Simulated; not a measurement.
This script for band-curvature effective masses by finite differences of ZrO2, space group Fm-3m with the program's Python interface holds a mistake.

Input file `zro2.extxyz`:
```text
3
Lattice="0.0 2.535 2.535 2.535 0.0 2.535 2.535 2.535 0.0" Properties=species:S:1:pos:R:3 pbc="T T T"
Zr    0.00000000    0.00000000    0.00000000
O     1.26750000    1.26750000    1.26750000
O     3.80250000    3.80250000    3.80250000
```

`zro2.py`
```python
import dft as az
import numpy as np

FUNCTIONAL = 'lda'
CUTOFF = 470
KGRID = (8, 8, 8)
MAX_ITERATIONS = 2
SMEARING = 'fixed'

xtal = az.Crystal.from_extxyz('zro2.extxyz')

base = (
    xtal.calculation()
    .functional(FUNCTIONAL)
    .basis(CUTOFF)
    .kpoints(*KGRID)
    .scf(max_iterations=MAX_ITERATIONS)
    .occupations(SMEARING)
)
out = base.band_table().run(threads=1, backend='cpu')
r = out.report
levels = np.array(r['eigenvalues_ev'])
filled = round(r['n_electrons'] / 2)
edges = {'top filled band': (filled - 1, levels[:, filled - 1].argmax()), 'lowest empty band': (filled, levels[:, filled].argmin())}
gap = levels[:, filled].min() - levels[:, filled - 1].max()
print(f'gap on the mesh {gap:.3f} eV')
if gap <= 0.05:
    print('no gap: band-edge masses have no meaning here')
    edges = {}
reciprocal = 2 * np.pi * np.linalg.inv(out.lattice.cell_ang).T
step = 0.008  # 1/A

pairs = [(0, 1), (0, 2), (1, 2)]
moves = [sign * axis for axis in np.eye(3) for sign in (-1, 1)]
moves += [s1 * np.eye(3)[i] + s2 * np.eye(3)[j] for i, j in pairs for s1 in (1, -1) for s2 in (1, -1)]
for name, (band, index) in edges.items():
    together = int(np.sum(np.abs(levels[index] - levels[index, band]) < 2e-3))
    print(name, 'at k =', np.round(r['kpoints_frac'][index], 4), f'E = {levels[index, band]:.4f} eV, degeneracy {together}')
    centre = np.array(r['kpoints_frac'][index]) @ reciprocal
    points = [centre] + [centre + step * move for move in moves]
    table = base.band_structure(points, intervals=1, cartesian=True).run(threads=1, backend='cpu').band_structure().channels[0].eigenvalues_ev
    if together > 1:
        level = np.flatnonzero(np.abs(levels[index] - levels[index, band]) < 2e-3)
        along = (table[1, level] + table[2, level] - 2 * table[0, level]) / step ** 2
        print('  degenerate level, no single mass tensor; masses of its branches along x:', np.round(7.61996 / along, 3), 'm_e')
        continue
    e = table[:, band]
    hessian = np.diag((e[1:7:2] + e[2:7:2] - 2 * e[0]) / step ** 2)
    for (i, j), (pp, pm, mp, mm) in zip(pairs, e[7:].reshape(3, 4)):
        hessian[i, j] = hessian[j, i] = (pp - pm - mp + mm) / (4 * step ** 2)
    curvatures, axes = np.linalg.eigh(hessian)
    slope = (e[2:7:2] - e[1:7:2]) / (2 * step)
    print('  slope (eV A):', np.round(slope, 3) + 0.0, '' if np.abs(slope).max() < 0.05 else '- no extremum here, so these are local curvatures and no band-edge masses')
    for curvature, axis in zip(curvatures, axes.T):
        print(f'  principal mass {7.61996 / curvature:8.3f} m_e along', np.round(axis, 2) + 0.0)
```

```console
$ python zro2.py
Traceback (most recent call last):
  File "zro2.py", line 20, in <module>
    out = base.band_table().run(threads=1, backend='cpu')
  ...
dft.NonConvergedError: did not converge after 2 iterations: dr2 = 4.09e-2 (threshold 1.00e-7), under the density mixer `msr1`, which `scf.mixing.algorithm: auto` chose by the deck's other keys (type `scf.mixing.algorithm: msr1` to keep it); at k-index 20, counted from 0 in this SCF's own list of k-points, the highest band that the last eigensolve's fill by count filled, 11.855688 eV, and the lowest that it left empty, 15.701590 eV, lay 3.846e0 eV apart, the closest at any k-point: where those lie closer than the levels still move from one iteration to the next, and no symmetry of the run holds them equal, such a fill need not settle, and opposed starting moments at zero total moment, or else a narrow smearing, may settle it (`scf.occupations.method`, Limitations, in the input reference); raise `scf.max_iter`, which need not help a stalled SCF, or adjust the mixing (`scf.mixing`) or, under a smearing, its width (`scf.occupations.width`, in either direction: another width is another result); this SCF holds its density and magnetisation to the symmetry operations that it keeps, and cannot end on a state that breaks one of them: if the state sought breaks one, re-run with [...]
$ echo $?
1
```
(Library frames cut from the traceback.)

Why does it end like this?

The fault: the SCF is allowed too few iterations. Mended:

```diff
--- before
+++ after
@@ -6,3 +6,2 @@
 KGRID = (8, 8, 8)
-MAX_ITERATIONS = 2
 SMEARING = 'fixed'
@@ -16,3 +15,2 @@
     .kpoints(*KGRID)
-    .scf(max_iterations=MAX_ITERATIONS)
     .occupations(SMEARING)
```

With that change:

```console
$ python zro2.py
gap on the mesh 3.279 eV
top filled band at k = [ 0.  -0.5 -0.5] E = 11.9788 eV, degeneracy 1
  slope (eV A): [0. 0. 0.]
  principal mass   -0.276 m_e along [-1.  0.  0.]
  principal mass   -3.108 m_e along [ 0.   -0.92  0.39]
  principal mass   -3.108 m_e along [0.   0.39 0.92]
lowest empty band at k = [0. 0. 0.] E = 15.2582 eV, degeneracy 2
  degenerate level, no single mass tensor; masses of its branches along x: [2.007 0.46 ] m_e
```

Caveats:
- The run is spin-unpolarised.
- Semilocal gaps usually lie well under measured ones.
- Of the deposited cell: the entry's cell lengths or inner coordinates differ somewhat from later room-temperature determinations.
- This is a high-temperature or high-pressure form, not the ambient phase.
- The structure is a deposited one; some such entries were measured under pressure or heat, so a shift against it needn't be the functional's error alone.
- Gaps and levels are Kohn-Sham values on a finite set of k-points, without spin-orbit coupling.
- The masses are finite-difference curvatures at extrema found on a coarse mesh, which needn't be the true band edges; a step that is long against the gap makes them too heavy. Negative values are curvatures of valence bands (the hole mass is their size). Spin-orbit coupling is left out, and light masses scale with the Kohn-Sham gap.
- Finished in 3.5 s on 1 thread of Intel(R) Xeon(R) Processor @ 2.30GHz (shared host), peak memory 0.49 GiB.
